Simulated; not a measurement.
# NbRu (P4/mmm): a series of runs

One crystal, NbRu, is run at these levels: LDA; tasks: single point, equation of state.

Everything below comes from runs of the program. Logs are shortened: lines on timing, memory, paths and dates and some standing lists are left out, and cuts for length are marked.

**1. Starting point**

The structure is tetragonal, space group P4/mmm (No. 123). The conventional cell has a = 3.000 Å, b = 3.000 Å, c = 3.380 Å, α = 90.00°, β = 90.00°, γ = 90.00°. Around Ru (site symmetry 4/mmm) lie 8 Nb at 2.71 Å and 4 Ru at 3.00 Å. Nb (site symmetry 4/mmm) has 8 Ru at 2.71 Å and 4 Nb at 3.00 Å as nearest neighbours.

**2. Single point, LDA, 14.30 Å³/atom (volume scaled by 0.94)**

input.yaml

```yaml
crystal:
  lattice:
    - [2.9387583261, 0.0, 0.0]
    - [0.0, 2.9387583261, 0.0]
    - [0.0, 0.0, 3.3110010475]
  atoms:
    - { symbol: Ru, position: [0.5, 0.5, 0.5] }
    - { symbol: Nb, position: [0.0, 0.0, 0.0] }
kpoints:
  mp_grid: { grid: [9, 9, 8] }
scf:
  occupations: { method: fermi_dirac, width: 0.05 }
hamiltonian:
  xc: lda
  pseudopotentials: { kind: all_electron, lapw: { basis_error: 0.001 } }
output:
  forces: true
  stress: true
  eigenvalues: true
```

Potentials or basis: all-electron LAPW, scalar-relativistic.

On the command line:

```bash
$ dft run input.yaml --threads 1 --pin off --max-ram 3072MiB --backend cpu --events-out ev --progress --plain --runs-dir out
```

Standard output:

```text
Warning: RAYON_NUM_THREADS=1 ignored (pool sized by the plan → 1); use --threads N
LAPW: plane waves up to 8.369 Å⁻¹, error target 1.0e-3 eV per atom; small_component_spin mean_spin; Nb in spheres of 1.301 Å, 31 of its electrons in bands, Dirac shells []; Ru in spheres of 1.356 Å, 26 of its electrons in bands, Dirac shells [] (how accurate: hamiltonian.pseudopotentials.lapw.basis_error, Limitations)
Engine: dft, aarch64-unknown-linux-gnu
Pseudopotentials: kind: all_electron
Pseudopotential: Ru, LAPW, valence charge 26, lapw/all_electron/scalar/gaussian/Ru, Koelling and Harmon's equation, gaussian nucleus
Pseudopotential: Nb, LAPW, valence charge 31, lapw/all_electron/scalar/gaussian/Nb, Koelling and Harmon's equation, gaussian nucleus
Functional definition: SPW92
  exchange = slater_x
  correlation = pw_c
Crystal: 2 atoms, lattice volume = 28.595 Å³
Basis set: ecut = 266.82773806204966 eV, 277 PW (Γ), exchange–correlation at level 2
Bands: 35, of which v1, the nominal top of the filled ones, is band 29 counted from 1 (28 counted from 0)
Symmetry: 16 space group operations
Space group: P4/mmm (ITA 123), of the structure as read, at distance tolerance 3.1e-5 Å
k-points: 75 of 648
Non-local potential: Ru, projectors of the file, none
Non-local potential: Nb, projectors of the file, none
Initial density: superposition of atomic densities (chi_scale 0.1, normalization cell, long waves kept (reshape's long-wave potential 0.00 eV rms))
Initial wavefunctions: plane waves of lowest kinetic energy (no species holds an atomic orbital)
Functional: x = slater, c = lda
iter 1 solved again at ethr=1.24e-3 eV; its pass at ethr=1.00e-1 eV (dr2=7.07e-1 eV) is discarded
SCF iter   1: F=—  HF=-227012.373556 eV  |F-HF|=—  |Δ(HF+E_count)|=         —  Δρ=5.31e-2  dr2=7.08e-1  ethr=1.24e-3  ⟨swp⟩=2.1  Hψ=16231  notcnv=0
preconditioner: auto → Kerker (q_TF=auto, 3.061 Å⁻¹)  [metal: Δε(μ)=0.016 eV  Ē_g=8.332 eV  σ=0.050 eV  W_gap=0.08  n_scr=18 (ndim 8)  ℏωp=25.0 eV  f_vac=0.000  D(μ)=2.86/eV (n_scr^D=28)]
SCF iter   2: F=—  HF=-227011.553271 eV  |F-HF|=—  |Δ(HF+E_count)|=   8.20e-1  Δρ=4.40e-2  dr2=9.91e-1  ethr=1.24e-3  ⟨swp⟩=2.1  Hψ=8177  notcnv=0
SCF iter   3: F=—  HF=-227011.584491 eV  |F-HF|=—  |Δ(HF+E_count)|=   3.12e-2  Δρ=3.41e-2  dr2=4.36e-1  ethr=1.24e-3  ⟨swp⟩=2.1  Hψ=7223  notcnv=0
SCF iter   4: F=—  HF=-227011.340833 eV  |F-HF|=—  |Δ(HF+E_count)|=   2.44e-1  Δρ=1.50e-2  dr2=1.01e-1  ethr=7.65e-4  ⟨swp⟩=2.0  Hψ=7345  notcnv=0
iter 5 solved again at ethr=4.49e-6 eV; its pass at ethr=1.77e-4 eV (dr2=2.56e-3 eV) is discarded
SCF iter   5: F=—  HF=-227011.329810 eV  |F-HF|=—  |Δ(HF+E_count)|=         —  Δρ=3.34e-3  dr2=2.56e-3  ethr=4.49e-6  ⟨swp⟩=2.0  Hψ=12913  notcnv=0
the basis was enlarged: its passes take 410.3 KiB over the memory plan, 1 of 1 planned eigensolver slots
SCF iter   6: F=—  HF=-227011.329224 eV  |F-HF|=—  |Δ(HF+E_count)|=   5.86e-4  Δρ=1.28e-3  dr2=3.72e-4  ethr=4.48e-6  ⟨swp⟩=2.0  Hψ=7734  notcnv=0
SCF iter   7: F=—  HF=-227011.329205 eV  |F-HF|=—  |Δ(HF+E_count)|=   1.95e-5  Δρ=5.89e-4  dr2=1.38e-4  ethr=6.53e-7  ⟨swp⟩=2.0  Hψ=7735  notcnv=0
SCF iter   8: F=—  HF=-227011.329193 eV  |F-HF|=—  |Δ(HF+E_count)|=   1.15e-5  Δρ=2.71e-4  dr2=3.63e-5  ethr=2.42e-7  ⟨swp⟩=2.0  Hψ=7734  notcnv=0
SCF iter   9: F=—  HF=-227011.329187 eV  |F-HF|=—  |Δ(HF+E_count)|=   6.80e-6  Δρ=3.06e-5  dr2=3.51e-7  ethr=6.37e-8  ⟨swp⟩=2.0  Hψ=7734  notcnv=0
SCF iter  10: F=-227011.329187 eV  HF=-227011.329187 eV  |F-HF|=3.69e-8  |Δ(HF+E_count)|=   5.48e-8  Δρ=1.20e-5  dr2=5.95e-8  ethr=6.16e-10  ⟨swp⟩=2.0  Hψ=7734  notcnv=0
SCF 1 converged in 10 iterations: F = -227011.329187 eV  dr2 = 5.95e-8
SCF converged after 10 iterations
Free energy (F): -227011.329187 eV
Harris-Foulkes:  -227011.329187 eV  (|F-HF|=3.69e-8)
Internal energy: -227011.306500 eV  (E = F + TS)
E sigma→0 (E₀):  -227011.317843 eV
Entropy (-TS):   -0.022687 eV (-11.343 meV/atom)
Fermi energy:    25.446246 eV
--- Per-component energies (eV) ---
  E_band       = -6845.182070
  E_kinetic    = 235456.397862
  E_xc         = -6651.991791
  E_electrostatic = -455815.712570  (all electrons and nuclei)
  E_smearing   = -0.022687  (= −TS)
  E_closure    = 0.000000  (closes the sum)
  E_atoms      = -226989.113989  (free atoms, spherical and without spin; not in F)
  Σ components = -227011.329187   (vs F -227011.329187, Δ=0.00e0)
  Basis errors (estimates in eV, not in F): energy 2.4e-4 per atom: plane waves 2.0e-4 (1.0e-4 summed), levels above the bands 1.0e-93, relativity 7.1e-9, radial functions 4.0e-5, core shells 7.0e-7; eigenvalues (radial functions only) 2.8e-6; not estimated: angular momenta, meshes, grids; target (lapw.basis_error) 1.0e-3; muffin-tin radii Nb 1.301 Å, Ru 1.356 Å
--- Forces (eV/Å), atoms counted from 1 ---
  atom   1  Ru    -0.00000000    -0.00000000     0.00000000
  atom   2  Nb     0.00000000    -0.00000000    -0.00000000
  max |Σ_I F_I| component: 2.48e-29 eV/Å
--- Stress (GPa, compression-positive) ---
       18.707608      -0.000000       0.000000
       -0.000000      18.707608      -0.000000
        0.000000      -0.000000      17.435670
  P = ⅓ Tr σ = 18.2836 GPa (182.836 kbar)
--- Band table (eV; the first three rows and the last of 75) ---
  k-point 0: bands = ["-408.6530", "-317.2718", "-317.2707", "-317.2707", "-244.3520", "-244.3248", "-244.3094", "-244.3094", "-244.2782", "-167.5335", "-167.5288", "-167.5214", "-167.5191", "-167.5191", "-47.3306", "-29.5985", "-17.4697", "-17.3234", "-17.3234", "-5.6265", "-5.3848", "-5.3848", "17.7066", "18.9636", "19.2582", "22.8584", "22.8584", "23.9805", "25.6780", "27.2933", "29.6216", "29.8611", "29.8611", "32.8307", "35.9473"]
  k-point 1: bands = ["-408.6530", "-317.2718", "-317.2707", "-317.2707", "-244.3520", "-244.3248", "-244.3094", "-244.3094", "-244.2782", "-167.5335", "-167.5288", "-167.5214", "-167.5191", "-167.5191", "-47.3298", "-29.5980", "-17.4732", "-17.3214", "-17.3214", "-5.6773", "-5.3879", "-5.3879", "18.0281", "19.2130", "19.4128", "22.9284", "22.9284", "24.0707", "25.2907", "27.2417", "29.1292", "29.1292", "29.4287", "32.0469", "37.0147"]
  k-point 2: bands = ["-408.6530", "-317.2718", "-317.2707", "-317.2707", "-244.3520", "-244.3248", "-244.3094", "-244.3094", "-244.2782", "-167.5335", "-167.5288", "-167.5214", "-167.5191", "-167.5191", "-47.3280", "-29.5969", "-17.4817", "-17.3165", "-17.3165", "-5.7983", "-5.3955", "-5.3955", "18.9082", "19.8639", "19.8704", "23.1431", "23.1431", "24.3130", "24.3309", "26.9764", "27.7680", "27.7680", "28.9485", "30.4240", "39.3522"]
  k-point 74: bands = ["-408.6530", "-317.2718", "-317.2707", "-317.2707", "-244.3520", "-244.3247", "-244.3094", "-244.3094", "-244.2782", "-167.5335", "-167.5288", "-167.5214", "-167.5191", "-167.5191", "-47.2864", "-29.4265", "-17.5261", "-17.5243", "-17.4773", "-6.0724", "-6.0670", "-5.7930", "21.4885", "21.6232", "22.1184", "22.4295", "22.6285", "22.7309", "25.0950", "26.1451", "28.8040", "29.9829", "34.0834", "35.6952", "36.3173"]
```

Run time: 41 s. Hardware: 1 thread of Arm Neoverse N1, shared host; peak memory 0.42 GiB.

What came out:

```
Free energy            : -227011.3292 eV
Pressure               : 18.3 GPa
Band gap on the k mesh : none (metal or under the smearing width)
```

**3. Single point, LDA, 14.60 Å³/atom (volume scaled by 0.96)**

Edit input.yaml of step 2 so:

```diff
@@ -2,5 +2,5 @@
   lattice:
-    - [2.9387583261, 0.0, 0.0]
-    - [0.0, 2.9387583261, 0.0]
-    - [0.0, 0.0, 3.3110010475]
+    - [2.9594544892, 0.0, 0.0]
+    - [0.0, 2.9594544892, 0.0]
+    - [0.0, 0.0, 3.3343187245]
   atoms:
```

Potentials or basis: all-electron LAPW, scalar-relativistic.

On the command line:

```bash
$ dft run input.yaml --threads 1 --pin off --max-ram 3072MiB --backend cpu --events-out ev --progress --plain --runs-dir out
```

It took 40 s on 1 thread of Arm Neoverse N1, shared host; peak memory 0.41 GiB.

It converged, with:

| Quantity | Value |
| --- | --- |
| Free energy | -227011.3853 eV |
| Pressure | 11.4 GPa |
| Band gap on the k mesh | none (metal or under the smearing width) |

**4. Single point, LDA, 14.91 Å³/atom (volume scaled by 0.98)**

Edit input.yaml of step 3 so:

```diff
@@ -2,5 +2,5 @@
   lattice:
-    - [2.9594544892, 0.0, 0.0]
-    - [0.0, 2.9594544892, 0.0]
-    - [0.0, 0.0, 3.3343187245]
+    - [2.9798651651, 0.0, 0.0]
+    - [0.0, 2.9798651651, 0.0]
+    - [0.0, 0.0, 3.3573147527]
   atoms:
```

On the command line:

```bash
$ dft run input.yaml --threads 1 --pin off --max-ram 3072MiB --backend cpu --events-out ev --progress --plain --runs-dir out
```

It took 39 s on 1 thread of Arm Neoverse N1, shared host; peak memory 0.41 GiB.

Results (log left out):

```
Free energy            : -227011.4166 eV
Pressure               : 5.2 GPa
Band gap on the k mesh : none (metal or under the smearing width)
```

**5. Single point, LDA, 15.21 Å³/atom**

Edit input.yaml of step 4 so:

```diff
@@ -2,5 +2,5 @@
   lattice:
-    - [2.9798651651, 0.0, 0.0]
-    - [0.0, 2.9798651651, 0.0]
-    - [0.0, 0.0, 3.3573147527]
+    - [3.0, 0.0, 0.0]
+    - [0.0, 3.0, 0.0]
+    - [0.0, 0.0, 3.38]
   atoms:
```

On the command line:

```bash
$ dft run input.yaml --threads 1 --pin off --max-ram 3072MiB --backend cpu --events-out ev --progress --plain --runs-dir out
```

Run time: 38 s. Hardware: 1 thread of Arm Neoverse N1, shared host; peak memory 0.41 GiB.

The run converged. Its results:

- Free energy: -227011.4257 eV
- Pressure: -0.4 GPa
- Band gap on the k mesh: none (metal or under the smearing width)

**6. Single point, LDA, 15.51 Å³/atom (volume scaled by 1.02)**

Edit input.yaml of step 5 so:

```diff
@@ -2,5 +2,5 @@
   lattice:
-    - [3.0, 0.0, 0.0]
-    - [0.0, 3.0, 0.0]
-    - [0.0, 0.0, 3.38]
+    - [3.0198681287, 0.0, 0.0]
+    - [0.0, 3.0198681287, 0.0]
+    - [0.0, 0.0, 3.4023847583]
   atoms:
```

Potentials or basis: all-electron LAPW, scalar-relativistic.

On the command line:

```bash
$ dft run input.yaml --threads 1 --pin off --max-ram 3072MiB --backend cpu --events-out ev --progress --plain --runs-dir out
```

Wall time 37 s (1 thread of Arm Neoverse N1, shared host); peak memory 0.42 GiB.

The run converged. Its results:

| Item | Value |
| --- | --- |
| Free energy | -227011.4145 eV |
| Pressure | -5.4 GPa |
| Band gap on the k mesh | none (metal or under the smearing width) |

**7. Single point, LDA, 15.82 Å³/atom (volume scaled by 1.04)**

Edit input.yaml of step 6 so:

```diff
@@ -2,5 +2,5 @@
   lattice:
-    - [3.0198681287, 0.0, 0.0]
-    - [0.0, 3.0198681287, 0.0]
-    - [0.0, 0.0, 3.4023847583]
+    - [3.0394782115, 0.0, 0.0]
+    - [0.0, 3.0394782115, 0.0]
+    - [0.0, 0.0, 3.4244787849]
   atoms:
```

On the command line:

```bash
$ dft run input.yaml --threads 1 --pin off --max-ram 3072MiB --backend cpu --events-out ev --progress --plain --runs-dir out
```

It took 38 s on 1 thread of Arm Neoverse N1, shared host; peak memory 0.42 GiB.

The run converged. Its results:

```yaml
Free_energy: -227011.3853 eV
Pressure: -9.9 GPa
Band_gap_on_the_k_mesh: none (metal or under the smearing width)
```

**8. Single point, LDA, 16.12 Å³/atom (volume scaled by 1.06)**

Edit input.yaml of step 7 so:

```diff
@@ -2,5 +2,5 @@
   lattice:
-    - [3.0394782115, 0.0, 0.0]
-    - [0.0, 3.0394782115, 0.0]
-    - [0.0, 0.0, 3.4244787849]
+    - [3.0588384673, 0.0, 0.0]
+    - [0.0, 3.0588384673, 0.0]
+    - [0.0, 0.0, 3.4462913398]
   atoms:
```

On the command line:

```bash
$ dft run input.yaml --threads 1 --pin off --max-ram 3072MiB --backend cpu --events-out ev --progress --plain --runs-dir out
```

It took 37 s on 1 thread of Arm Neoverse N1, shared host; peak memory 0.41 GiB.

Results (log left out):

- Free energy: -227011.3397 eV
- Pressure: -14.0 GPa
- Band gap on the k mesh: none (metal or under the smearing width)

**9. Equation of state, LDA**

Potentials or basis: all-electron LAPW, scalar-relativistic.

No new run: the results of the series are fitted here.

What came out:

- Equilibrium volume: 15.19 Å³/atom
- Bulk modulus at fixed shape and positions: 266 GPa
- Pressure derivative of the bulk modulus: 4.2

Energy against volume, from the lowest point:
| volume (Å³/atom) | energy (meV/atom) |
| --- | --- |
| 14.297 | 48.23 |
| 14.602 | 20.17 |
| 14.906 | 4.51 |
| 15.210 | 0.00 |
| 15.514 | 5.56 |
| 15.818 | 20.19 |
| 16.123 | 42.97 |

Caveat: the cell was scaled at fixed shape and fractional positions, which overstates the stiffness of a crystal with free parameters, most of all of layers and chains.
